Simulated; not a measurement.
**A bilayer of two MgCl₂ sheets: a line through a two-coordinate scan**

How does the energy of a bilayer of two MgCl₂ sheets (6 atoms in the cell) vary with slide of the upper layer along the long diagonal of the hexagonal surface cell, from Cl4 above Cl3, at distance between the facing planes of atoms = 2.81 Å?

Program: an electronic-structure code. Level of theory: DFT PBE+D3(BJ), scalar-relativistic, plane waves, PAW. These are calculated values, not measurements.

23 further runs of the same task are left out: 23 set aside as unsound or not needed.

**1. The system as given**

The structure is trigonal, space group P-3m1 (No. 164). Conventional cell: a = 3.625 Å, b = 3.625 Å, c = 23.030 Å, α = 90.00°, β = 90.00°, γ = 120.00°. Cl (site symmetry 3m) is surrounded by 3 Mg at 2.51 Å. Around Mg (site symmetry 3m) lie 6 Cl at 2.51 Å.

As a file:

```
Cl Mg
1.0
     3.62500    0.00000    0.00000
    -1.81250    3.13935    0.00000
     0.00000    0.00000   23.02973
Cl Mg
4 2
Direct
  0.66667 0.33333 0.19540
  0.33333 0.66667 0.31546
  0.33333 0.66667 0.43747
  0.00000 0.00000 0.55753
  0.00000 0.00000 0.25543
  0.66667 0.33333 0.49750
```

This is the geometry of the first run shown, built on a cell relaxed beforehand with the same method.

**2. The scan**

Atoms count from 1 in the order of the input.

The upper layer of a bilayer is slid along a line and lifted, both layers rigid.

The axes are (1) slide of the upper layer along the long diagonal of the hexagonal surface cell, from Cl4 above Cl3: 9 values from 0.00 to 5.58 Å, periodic; (2) distance between the facing planes of atoms: 6 values from 2.81 to 4.61 Å.

Nothing else is relaxed. Energies count from the two layers apart. Points are written as (first, second).

**3. Grid point (0.00 Å, 2.81 Å)**

A dipole layer in the vacuum cancels the field that periodic copies would set up if the slab's two faces differ.

input.yaml reads:

```yaml
crystal:
  lattice:
    - [3.6250037748, 0.0, 0.0]
    - [-1.8125018874, 3.1393453578, 0.0]
    - [0.0, 0.0, 23.0297304978]
  atoms:
    - { symbol: Cl, position: [0.6666666667, 0.3333333333, 0.1953995945] }
    - { symbol: Mg, position: [0.0, 0.0, 0.2554277665] }
    - { symbol: Cl, position: [0.3333333333, 0.6666666667, 0.3154559386] }
    - { symbol: Cl, position: [0.3333333333, 0.6666666667, 0.4374721298] }
    - { symbol: Mg, position: [-0.3333333333, 0.3333333333, 0.4975003018] }
    - { symbol: Cl, position: [0.0, 1.0, 0.5575284739] }
basis:
  ecutwfc: 420
kpoints:
  mp_grid: { grid: [9, 9, 1] }
hamiltonian:
  xc: pbe
  dispersion: d3bj
scf:
  occupations: { method: gaussian, width: 0.05 }
output:
  forces: true
  eigenvalues: true
efield:
  axis: 3
  dipole_correction: true
  ramp_width: 0.04
```

The run is started by

```
$ dft run input.yaml --threads 1 --pin off --max-ram 3072MiB --backend cpu --events-out ev --progress --plain --runs-dir out
```

Standard output:

```text
Warning: RAYON_NUM_THREADS=1 ignored (pool sized by the plan → 1); use --threads N
Engine: dft, aarch64-unknown-linux-gnu
Pseudopotentials: kind: paw
Pseudopotential: Cl, paw, valence charge 7, recommended cutoff 420 eV (normal), Cl.paw
Pseudopotential: Mg, paw, valence charge 10, recommended cutoff 420 eV (normal), Mg.paw
Functional definition: PBE
  parameter kappa = 0.804
  parameter beta = 0.06672455060314922
  exchange = pbe_x(kappa = kappa, mu = beta*pi^2/3)
  correlation = pbe_c(beta = beta)
Crystal: 6 atoms, lattice volume = 262.082 Å³
Basis set: ecut = 420 eV, 5033 PW (Γ), exchange–correlation on 50×50×320 points (8 copies of the dense FFT grid, shifted against one another)
Bands: 30, of which v1, the nominal top of the filled ones, is band 24 counted from 1 (23 counted from 0)
Symmetry: 6 space group operations
k-points: 12 of 81 (time reversal used)
Non-local potential: Cl, projectors of the file, l = 0: 2, l = 1: 2, l = 2: 2
Non-local potential: Mg, projectors of the file, l = 0: 3, l = 1: 2, l = 2: 1
PAW form: soft (Blöchl's): semilocal exchange-correlation on the pseudo side does not see the compensation charge
PAW one-centre angular grid: Cl, 110 points (default); XC on 64 Gauss nodes
PAW one-centre angular grid: Mg, 110 points (default); XC on 64 Gauss nodes
Initial density: superposition of atomic densities (neutral atoms: chi_scale 0, normalization atom), corrected by the library's trained network
Initial wavefunctions: pseudopotential atomic-orbital guess
Functional: x = pbe(κ = 0.804, μ = 0.2195149727645171), c = pbe(β = 0.06672455060314922)
SCF iter   1: F=—  HF=-8177.629227 eV  |F-HF|=—  |Δ(HF+E_count)|=         —  Δρ=5.16e-4  dr2=8.62e-4  ethr=1.77e-3  p=-0.000 e·Å  D=-3.73e-8 V/Å  ΔV_dip=0.00 eV  dr2_dipole=7.12e-8  V_vac-E_F(+/−)=5.02/5.02 eV  ⟨swp⟩=12.0  Hψ=2232  notcnv=0
efield: sawtooth ramp at fractional position 0.8565 (placed from the atoms, in the widest stretch of the axis that holds none; the zero of the levels goes with the place), width 0.0400; the density the first Hamiltonian is built on has a dipole p = -0.000 e·Å; the dipole correction subtracts the counter field D = -3.73e-8 V/Å, which shifts the + side's vacuum level by +0.00 eV against the − side's; the planar-averaged density in the ramp window peaks in size at 5.6e-6 e/Å³
preconditioner: auto → Resta (q_TF=auto, 2.056 Å⁻¹)  ε∞=2.1  [insulator: Δε(μ)=5.374 eV  Ē_g=12.437 eV  σ=0.050 eV  W_gap=1.00  n_scr=32 (ndim 8)  ℏωp=13.0 eV  f_vac=0.510  D(μ)=0.00/eV (n_scr^D=0)  ε∞_Penn≈2.1  vacuum switching on, ρ_ref=1.1e-2 e/Å³]
SCF iter   2: F=—  HF=-8177.632063 eV  |F-HF|=—  |Δ(HF+E_count)|=   2.84e-3  Δρ=3.61e-4  dr2=6.16e-4  ethr=1.80e-6  p=-0.000 e·Å  D=-7.95e-5 V/Å  ΔV_dip=0.00 eV  dr2_dipole=7.78e-8  V_vac-E_F(+/−)=5.04/5.04 eV  ⟨swp⟩=3.2  Hψ=926  notcnv=0  defer=10
SCF iter   3: F=—  HF=-8177.631932 eV  |F-HF|=—  |Δ(HF+E_count)|=   1.31e-4  Δρ=1.82e-4  dr2=1.02e-4  ethr=1.28e-6  p=-0.000 e·Å  D=-1.86e-5 V/Å  ΔV_dip=0.00 eV  dr2_dipole=6.96e-9  V_vac-E_F(+/−)=5.04/5.04 eV  ⟨swp⟩=2.0  Hψ=471  notcnv=0  defer=10
SCF iter   4: F=—  HF=-8177.631980 eV  |F-HF|=—  |Δ(HF+E_count)|=   4.75e-5  Δρ=5.07e-5  dr2=1.40e-5  ethr=2.13e-7  p=0.000 e·Å  D=2.55e-5 V/Å  ΔV_dip=-0.00 eV  dr2_dipole=3.59e-10  V_vac-E_F(+/−)=5.03/5.03 eV  ⟨swp⟩=2.0  Hψ=523  notcnv=0  defer=10
SCF iter   5: F=—  HF=-8177.632004 eV  |F-HF|=—  |Δ(HF+E_count)|=   2.46e-5  Δρ=1.83e-5  dr2=2.41e-6  ethr=2.92e-8  p=0.000 e·Å  D=3.19e-5 V/Å  ΔV_dip=-0.00 eV  dr2_dipole=8.73e-9  V_vac-E_F(+/−)=5.03/5.03 eV  ⟨swp⟩=2.0  Hψ=479  notcnv=0  defer=10
SCF iter   6: F=—  HF=-8177.632004 eV  |F-HF|=—  |Δ(HF+E_count)|=   5.44e-7  Δρ=7.18e-6  dr2=3.63e-7  ethr=5.03e-9  p=-0.000 e·Å  D=-5.79e-6 V/Å  ΔV_dip=0.00 eV  dr2_dipole=8.82e-10  V_vac-E_F(+/−)=5.03/5.03 eV  ⟨swp⟩=2.0  Hψ=481  notcnv=0  defer=11
SCF iter   7: F=-8177.632004 eV  HF=-8177.632004 eV  |F-HF|=3.00e-8  |Δ(HF+E_count)|=   8.71e-8  Δρ=2.36e-6  dr2=3.85e-8  ethr=2.08e-10  p=0.000 e·Å  D=3.89e-6 V/Å  ΔV_dip=-0.00 eV  dr2_dipole=1.84e-10  V_vac-E_F(+/−)=5.03/5.03 eV  ⟨swp⟩=12.8  Hψ=1796  notcnv=0
SCF 1 converged in 7 iterations: F = -8177.632004 eV  dr2 = 3.85e-8
SCF converged after 7 iterations
Free energy (F): -8177.632004 eV
Harris-Foulkes:  -8177.632004 eV  (|F-HF|=3.00e-8)
Internal energy: -8177.632004 eV  (E = F + TS)
E sigma→0 (E₀):  -8177.632004 eV
Fermi energy:    0.172869 eV
Dipole field:    D = -0.000012 V/Å  (p = -0.000017 e·Å, saw-weighted, corrected)
Work function:   Φ+ = 5.0336 eV   Φ− = 5.0334 eV
Levels:          The Fermi level and band energies are counted from a zero that moves with the ramp; work functions are not
--- Per-component energies (eV) ---
  E_band       = -1054.303500
  E_kinetic    = 802.113322
  E_local      = -25511.347422  (includes V_loc(G=0)·N_el)
  E_nonlocal   = 304.344573
  E_hartree    = 11981.171757
  E_xc         = -489.504297
  E_vxc        = -566.905584  (∫ρ·V_xc dr)
  E_paw        = -3222.727990  (= ΣΔE_a)
  E_vpaw       = -44.859257  (= ΣTr[D̂ρ^β])
  E_aug_tail   = 0.000359  (compensation charges beyond the density's cutoff)
  E_efield     = 0.000000  (sawtooth field / dipole correction)
  E_vefield    = 0.000000  (∫n·V_field dr)
  E_ewald      = 7959.532721
  E_disp       = -1.215027  (pairwise vdW)
  E_smearing   = -0.000000  (= −TS)
  E_closure    = 0.000000  (closes the sum)
  Σ components = -8177.632004   (vs F -8177.632004, Δ=0.00e0)
--- Forces (eV/Å), atoms counted from 1 ---
  atom   1  Cl    -0.00000000    -0.00000000     0.00848607
  atom   2  Mg    -0.00000000     0.00000000    -0.06422436
  atom   3  Cl    -0.00000000     0.00000000    -1.10675215
  atom   4  Cl     0.00000000    -0.00000000     1.10677539
  atom   5  Mg     0.00000000    -0.00000000     0.06418873
  atom   6  Cl     0.00000000     0.00000000    -0.00846404
  max |Σ_I F_I| component: 9.64e-6 eV/Å
--- Band table (eV; the first three rows and the last of 12) ---
  k-point 0: bands = ["-76.3589", "-76.3589", "-43.1167", "-43.1167", "-43.1097", "-43.1097", "-43.1096", "-43.1096", "-16.7403", "-16.4721", "-16.0070", "-15.7691", "-6.2601", "-5.2309", "-3.8653", "-3.5796", "-3.5796", "-3.3779", "-3.3779", "-3.1292", "-3.1292", "-3.0036", "-3.0036", "-2.6007", "2.8602", "3.4366", "3.9588", "4.4899", "4.9691", "5.1767"]
  k-point 1: bands = ["-76.3589", "-76.3588", "-43.1166", "-43.1166", "-43.1104", "-43.1103", "-43.1098", "-43.1098", "-16.6774", "-16.4065", "-15.9717", "-15.7383", "-6.1973", "-5.1990", "-4.1571", "-3.7757", "-3.6713", "-3.6280", "-3.4740", "-3.4726", "-3.2964", "-3.1743", "-3.0396", "-2.5391", "3.3109", "3.8100", "4.3821", "4.9014", "5.1433", "5.3268"]
  k-point 2: bands = ["-76.3588", "-76.3588", "-43.1163", "-43.1162", "-43.1123", "-43.1122", "-43.1103", "-43.1102", "-16.5090", "-16.2294", "-15.8822", "-15.6630", "-6.0577", "-5.2219", "-4.9164", "-4.5480", "-4.1428", "-3.8809", "-3.7979", "-3.6881", "-3.6461", "-3.2952", "-3.1450", "-2.5287", "4.1258", "4.4425", "4.9044", "5.2251", "5.7038", "5.7430"]
  k-point 11: bands = ["-76.3586", "-76.3586", "-43.1156", "-43.1155", "-43.1141", "-43.1141", "-43.1140", "-43.1140", "-16.0404", "-15.6741", "-15.6740", "-15.5567", "-5.7797", "-5.7796", "-5.6612", "-5.3183", "-5.3183", "-5.0980", "-4.5895", "-4.5894", "-4.2441", "-3.5460", "-3.5460", "-2.6717", "4.8083", "4.8083", "6.2195", "6.3567", "6.3568", "6.9245"]
```

Wall time 9.2 s (1 thread of Arm Neoverse V1, shared host); peak memory 0.39 GiB.

From the log: gap on the mesh 5.38 eV; ionisation potential 7.72 eV; electron affinity 2.35 eV.

Energy on the map's scale: 16.7 meV/Å².

**4. Grid point (0.70 Å, 2.81 Å)**

Changes to input.yaml since step 3:

```diff
@@ -9,5 +9,5 @@
     - { symbol: Cl, position: [0.3333333333, 0.6666666667, 0.3154559386] }
-    - { symbol: Cl, position: [0.3333333333, 0.6666666667, 0.4374721298] }
-    - { symbol: Mg, position: [-0.3333333333, 0.3333333333, 0.4975003018] }
-    - { symbol: Cl, position: [0.0, 1.0, 0.5575284739] }
+    - { symbol: Cl, position: [0.4444444444, 0.5555555556, 0.4374721298] }
+    - { symbol: Mg, position: [-0.2222222222, 0.2222222222, 0.4975003018] }
+    - { symbol: Cl, position: [0.1111111111, 0.8888888889, 0.5575284739] }
 basis:
```

The run is started by

```
$ dft run input.yaml --threads 1 --pin off --max-ram 3072MiB --backend cpu --events-out ev --progress --plain --runs-dir out
```

Standard output, cut to the lines that bear on the results:

```text
[...]
SCF converged after 6 iterations
Free energy (F): -8177.730321 eV
[...]
E sigma→0 (E₀):  -8177.730321 eV
Fermi energy:    0.132255 eV
Dipole field:    D = 0.000000 V/Å  (p = 0.000000 e·Å, saw-weighted, corrected)
Work function:   Φ+ = 5.0650 eV   Φ− = 5.0650 eV
Levels:          The Fermi level and band energies are counted from a zero that moves with the ramp; work functions are not
[...]
--- Forces (eV/Å), atoms counted from 1 ---
  atom   1  Cl    -0.00428932     0.00247644     0.00855444
  atom   2  Mg     0.00686494    -0.00396347    -0.03708923
  atom   3  Cl    -0.20798310     0.12007910    -0.79391840
  atom   4  Cl     0.20798333    -0.12007923     0.79391646
  atom   5  Mg    -0.00686520     0.00396363     0.03709046
  atom   6  Cl     0.00428961    -0.00247661    -0.00855354
[...]
--- Band table (eV; the first three rows and the last of 25) ---
[...]
```

It took 19 s on 1 thread of Arm Neoverse V1, shared host; peak memory 0.45 GiB.

From the log: gap on the mesh 5.48 eV; ionisation potential 7.81 eV; electron affinity 2.32 eV.

Energy on the map's scale: 8.1 meV/Å².

**5. Changing settings: mp_grid.grid [7, 7, 1], scf.algorithm direct_min**

Changes to input.yaml since step 4:

```diff
@@ -15,3 +15,3 @@
 kpoints:
-  mp_grid: { grid: [9, 9, 1] }
+  mp_grid: { grid: [7, 7, 1] }
 hamiltonian:
@@ -21,2 +21,3 @@
   occupations: { method: gaussian, width: 0.05 }
+  algorithm: direct_min
 output:
```

The run is started by

```
$ dft run input.yaml --threads 1 --pin off --max-ram 3072MiB --backend cpu --events-out ev --progress --plain --runs-dir out
```

Standard output:

```text
Warning: RAYON_NUM_THREADS=1 ignored (pool sized by the plan → 1); use --threads N
[... 9 set-up lines as earlier in the session ...]
Crystal: 6 atoms, lattice volume = 262.082 Å³
Basis set: ecut = 420 eV, 5033 PW (Γ), exchange–correlation on 50×50×320 points (8 copies of the dense FFT grid, shifted against one another)
Bands: 30, of which v1, the nominal top of the filled ones, is band 24 counted from 1 (23 counted from 0)
Symmetry: 2 space group operations
k-points: 16 of 49 (time reversal used)
[... 8 set-up lines as earlier in the session ...]
SCF iter   1: F=—  HF=-8177.730172 eV  |F-HF|=—  |Δ(HF+E_count)|=         —  Δρ=5.42e-4  dr2=9.80e-4  ethr=1.77e-3  p=0.000 e·Å  D=5.63e-8 V/Å  ΔV_dip=-0.00 eV  dr2_dipole=1.49e-9  V_vac-E_F(+/−)=5.04/5.04 eV  ⟨swp⟩=14.2  Hψ=2551  notcnv=0
efield: sawtooth ramp at fractional position 0.8565 (placed from the atoms, in the widest stretch of the axis that holds none; the zero of the levels goes with the place), width 0.0400; the density the first Hamiltonian is built on has a dipole p = 0.000 e·Å; the dipole correction subtracts the counter field D = 5.63e-8 V/Å, which shifts the + side's vacuum level by -0.00 eV against the − side's; the planar-averaged density in the ramp window peaks in size at 4.7e-6 e/Å³
preconditioner: auto → Resta (q_TF=auto, 2.056 Å⁻¹)  ε∞=2.1  [insulator: Δε(μ)=5.480 eV  Ē_g=12.439 eV  σ=0.050 eV  W_gap=1.00  n_scr=32 (ndim 8)  ℏωp=13.0 eV  f_vac=0.508  D(μ)=0.00/eV (n_scr^D=0)  ε∞_Penn≈2.1  vacuum switching on, ρ_ref=1.1e-2 e/Å³]
SCF iter   2: F=—  HF=-8177.730572 eV  |F-HF|=—  |Δ(HF+E_count)|=   4.00e-4  Δρ=4.60e-4  dr2=8.38e-4  ethr=2.04e-6  p=-0.000 e·Å  D=-2.61e-5 V/Å  ΔV_dip=0.00 eV  dr2_dipole=1.80e-9  V_vac-E_F(+/−)=5.09/5.09 eV  ⟨swp⟩=4.7  Hψ=1642  notcnv=0  defer=3
iter 3 solved again at ethr=1.61e-7 eV; its pass at ethr=1.75e-6 eV (dr2=7.71e-5 eV) is discarded
SCF iter   3: F=—  HF=-8177.730301 eV  |F-HF|=—  |Δ(HF+E_count)|=   2.71e-4  Δρ=1.15e-4  dr2=7.87e-5  ethr=1.61e-7  p=-0.000 e·Å  D=-1.57e-5 V/Å  ΔV_dip=0.00 eV  dr2_dipole=2.19e-9  V_vac-E_F(+/−)=5.07/5.06 eV  ⟨swp⟩=2.1  Hψ=1897  notcnv=0
SCF iter   4: F=—  HF=-8177.730275 eV  |F-HF|=—  |Δ(HF+E_count)|=   2.58e-5  Δρ=2.21e-5  dr2=1.67e-6  ethr=1.61e-7  p=-0.000 e·Å  D=-1.53e-5 V/Å  ΔV_dip=0.00 eV  dr2_dipole=1.80e-9  V_vac-E_F(+/−)=5.07/5.07 eV  ⟨swp⟩=2.9  Hψ=896  notcnv=0
SCF iter   5: F=—  HF=-8177.730275 eV  |F-HF|=—  |Δ(HF+E_count)|=   5.37e-7  Δρ=4.00e-6  dr2=1.41e-7  ethr=3.47e-9  p=-0.000 e·Å  D=-2.34e-5 V/Å  ΔV_dip=0.00 eV  dr2_dipole=5.23e-9  V_vac-E_F(+/−)=5.06/5.06 eV  ⟨swp⟩=3.0  Hψ=1000  notcnv=0
SCF iter   6: F=-8177.730275 eV  HF=-8177.730275 eV  |F-HF|=1.40e-8  |Δ(HF+E_count)|=   2.65e-8  Δρ=1.65e-6  dr2=1.59e-8  ethr=2.93e-10  p=0.000 e·Å  D=1.63e-7 V/Å  ΔV_dip=-0.00 eV  dr2_dipole=6.27e-12  V_vac-E_F(+/−)=5.06/5.06 eV  ⟨swp⟩=3.0  Hψ=1104  notcnv=0
SCF 1 converged in 6 iterations: F = -8177.730275 eV  dr2 = 1.59e-8
  Residual-converged pass: ⟨swp⟩=3.0  Hψ=1150  notcnv=0  max |occ|·‖R‖ = 6.2e-6 eV (tolerance 6.7e-6 eV)  dr2=1.65e-8  dr2_onsite=6.88e-10  max |Δocc| = 0.0e0
SCF converged after 6 iterations
Stability not checked: this state was not tested for a lower state beside it, because a direct minimisation reached the state, and no test of it is asked (direct_minimisation; see scf.lower_state_search)
Free energy (F): -8177.730275 eV
Harris-Foulkes:  -8177.730275 eV  (|F-HF|=1.40e-8)
Internal energy: -8177.730275 eV  (E = F + TS)
E sigma→0 (E₀):  -8177.730275 eV
Fermi energy:    0.132577 eV
Dipole field:    D = -0.000003 V/Å  (p = -0.000005 e·Å, saw-weighted, corrected)
Work function:   Φ+ = 5.0643 eV   Φ− = 5.0643 eV
Levels:          The Fermi level and band energies are counted from a zero that moves with the ramp; work functions are not
--- Per-component energies (eV) ---
  E_band       = -1054.185778
  E_kinetic    = 801.727698
  E_local      = -25507.833672  (includes V_loc(G=0)·N_el)
  E_nonlocal   = 304.301734
  E_hartree    = 11979.607100
  E_xc         = -489.360963
  E_vxc        = -566.715263  (∫ρ·V_xc dr)
  E_paw        = -3222.736413  (= ΣΔE_a)
  E_vpaw       = -44.874261  (= ΣTr[D̂ρ^β])
  E_aug_tail   = 0.000360  (compensation charges beyond the density's cutoff)
  E_efield     = 0.000000  (sawtooth field / dipole correction)
  E_vefield    = 0.000000  (∫n·V_field dr)
  E_ewald      = 7957.780418
  E_disp       = -1.216537  (pairwise vdW)
  E_smearing   = -0.000000  (= −TS)
  E_closure    = 0.000000  (closes the sum)
  Σ components = -8177.730275   (vs F -8177.730275, Δ=0.00e0)
--- Forces (eV/Å), atoms counted from 1 ---
  atom   1  Cl    -0.00428981     0.00247672     0.00873319
  atom   2  Mg     0.00686534    -0.00396371    -0.03716910
  atom   3  Cl    -0.20798255     0.12007878    -0.79393848
  atom   4  Cl     0.20798104    -0.12007791     0.79397065
  atom   5  Mg    -0.00686500     0.00396351     0.03717159
  atom   6  Cl     0.00428917    -0.00247635    -0.00876265
  max |Σ_I F_I| component: 5.19e-6 eV/Å
--- Band table (eV; the first three rows and the last of 16) ---
  k-point 0: bands = ["-76.3587", "-76.3586", "-43.1160", "-43.1159", "-43.1104", "-43.1103", "-43.1089", "-43.1088", "-16.7045", "-16.4809", "-15.9966", "-15.7810", "-6.1583", "-5.2785", "-3.8414", "-3.5378", "-3.5065", "-3.4100", "-3.3915", "-3.1241", "-3.1189", "-3.0501", "-3.0184", "-2.6707", "2.8737", "3.4346", "4.0516", "4.4165", "4.9589", "5.1676"]
  k-point 1: bands = ["-76.3586", "-76.3585", "-43.1158", "-43.1157", "-43.1115", "-43.1114", "-43.1093", "-43.1092", "-16.5999", "-16.3750", "-15.9404", "-15.7327", "-6.0553", "-5.2402", "-4.3120", "-4.0001", "-3.6754", "-3.6593", "-3.6192", "-3.5117", "-3.4619", "-3.1869", "-3.0988", "-2.6092", "3.5657", "3.9938", "4.6955", "5.0109", "5.2545", "5.4031"]
  k-point 2: bands = ["-76.3585", "-76.3584", "-43.1153", "-43.1152", "-43.1141", "-43.1139", "-43.1101", "-43.1100", "-16.3416", "-16.1101", "-15.8169", "-15.6327", "-5.9284", "-5.4292", "-5.3081", "-4.9676", "-4.4402", "-3.9947", "-3.9289", "-3.8553", "-3.5880", "-3.3570", "-3.2517", "-2.6788", "4.2919", "4.4766", "4.8814", "5.2084", "5.8356", "6.0527"]
  k-point 15: bands = ["-76.3584", "-76.3583", "-43.1156", "-43.1154", "-43.1144", "-43.1142", "-43.1119", "-43.1118", "-16.0882", "-15.8477", "-15.7310", "-15.5918", "-6.2380", "-6.0256", "-5.8296", "-5.4925", "-4.4418", "-4.1861", "-4.0195", "-3.9653", "-3.7392", "-3.5126", "-3.3546", "-2.8399", "3.8592", "3.9890", "4.7886", "5.3512", "5.4505", "5.7297"]
```

It took 29 s on 1 thread of Arm Neoverse V1, shared host; peak memory 0.48 GiB.

| run | ending | energy change | gap (eV) | force (eV/Å) | cycles | time |
| --- | --- | --- | --- | --- | --- | --- |
| step 4 | converged | 0 | 5.48 | 0.83 | 6 | 19 s |
| variant | converged | 0.0 meV/atom | 5.48 | 0.83 | 6 | 29 s |

Changing the k-point mesh and solver leaves the energy as it was (0.0 meV/atom). Cost: 29 s against 19 s.

[end of part 1 of 3]
